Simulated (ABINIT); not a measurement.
Crystal: TaC.

```
Ta C
1.0
     0.00000    2.22300    2.22300
     2.22300    0.00000    2.22300
     2.22300    2.22300    0.00000
Ta C
1 1
Direct
  0.00000 0.00000 0.00000
  0.50000 0.50000 0.50000
```

Base run:

| Property | Result |
| --- | --- |
| Program | ABINIT 10.8.3 (patched build) |
| Functional | PBE |
| Potentials or basis | JTH PAW PBE v2.0 |
| Cutoff | 517 eV |
| k mesh | 10 × 10 × 10 |
| Occupations | fermi-dirac, width 0.05 eV |
| Spin | no spin polarisation |
| Hubbard terms | Ta d U = 8 eV |

Its results: band gap on the k mesh none (metal or under the smearing width); pressure 29.7 GPa.

Task: The run is repeated on the same cell with these changes: hubbard terms from Ta d U = 8 eV to Ta d U = 4 eV. What comes out?

Result: Band gap on the k mesh none (metal or under the smearing width); pressure 17.7 GPa.

Caveats: U without spin polarisation on a metal has little footing; the U is typed as a test and isn't derived for this compound; the pressure on the cell as given is tens of GPa (some runs).

Timing: of two timed runs behind this (inputs of 2 atoms), the shorter took 59 s of wall time and the longer 60 s, on one thread of Arm Neoverse V2. Launch command: `abinit run.abi > log 2>&1`. The hosts were shared with other jobs.
